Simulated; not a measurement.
Energy ranking of Al structures

Theory: DFT PBEsol, scalar-relativistic, plane waves, PAW. Settings: cutoff 420 eV, Γ-centred meshes no coarser than 0.19 Å⁻¹ for metals and 0.3 Å⁻¹ for insulators (2π included), Gaussian smearing.

All energies are static (0 K, no zero-point motion). The comparison covers the computed candidates alone. For metals, differences of a few meV/atom aren't resolved. No run is spin-polarised.

| # | started from | space group | atoms | V (Å³/atom) | ΔE (meV/atom) | gap on mesh (eV) | rattle test |
| --- | --- | --- | --- | --- | --- | --- | --- |
| 1 | database cell | Fm-3m (No. 225) | 1 | 16.2 | 0 | 0.00 | - |
| 2 | database cell | P6_3/mmc (No. 194) | 4 | 16.2 | 12 | 0.00 | - |
| 3 | samarium (9R) type | R-3m (No. 166) | 3 | 16.3 | 19 | 0.00 | - |
| 4 | database cell | P6_3/mmc (No. 194) | 2 | 16.3 | 31 | 0.00 | - |
| 5 | beta-tungsten (A15) type | Pm-3n (No. 223) | 8 | 16.6 | 81 | 0.00 | - |
| 6 | database cell | Im-3m (No. 229) | 1 | 16.6 | 96 | 0.00 | - |
| 7 | omega type | P6/mmm (No. 191) | 3 | 16.8 | 118 | 0.00 | falls lower |
| 8 | black phosphorus type, changed | Fmmm (No. 69) | 2 | 17.5 | 140 | 0.00 | - |
| 9 | alpha-gallium type | Cmce (No. 64) | 4 | 20.0 | 223 | 0.00 | - |
| 10 | simple hexagonal type | P6/mmm (No. 191) | 1 | 18.4 | 236 | 0.00 | - |
| 11 | beta-tin type | I4_1/amd (No. 141) | 2 | 18.8 | 301 | 0.00 | - |
| 12 | alpha-boron type | R-3m (No. 166) | 12 | 23.2 | 324 | 0.00 | - |
| 13 | simple cubic type | Pm-3m (No. 221) | 1 | 19.7 | 402 | 0.00 | falls lower |
| 14 | diamond type | Fd-3m (No. 227) | 2 | 26.9 | 838 | 0.00 | - |

The lowest structure: Space group Fm-3m (No. 225), cubic, a = 4.015 Å. Around Al lie 12 Al at 2.84 Å.

Space group Fm-3m (No. 225). a = 4.015 Å, b = 4.015 Å, c = 4.015 Å, α = 90.00°, β = 90.00°, γ = 90.00°
| atom | site | symmetry | x | y | z |
| --- | --- | --- | --- | --- | --- |
| Al | 4a | m-3m | 0.0000 | 0.0000 | 0.0000 |

The second: Space group P6_3/mmc (No. 194), hexagonal, a = 2.836 Å, c = 9.322 Å. Al on Wyckoff site a (2 atoms of the primitive cell) has 12 Al at 2.84–2.85 Å; Al on Wyckoff site c (2 atoms of the primitive cell) is coordinated by 12 Al at 2.84–2.85 Å.

Timing: 31 of the runs behind this (PBEsol cell relaxation) took 1.1 s to 2.9 min of wall time each (median 11 s), on 1 to 4 threads of various Arm Neoverse and Intel Xeon processors (where recorded). Some hosts were shared, so the times are rough. The program was a development build.
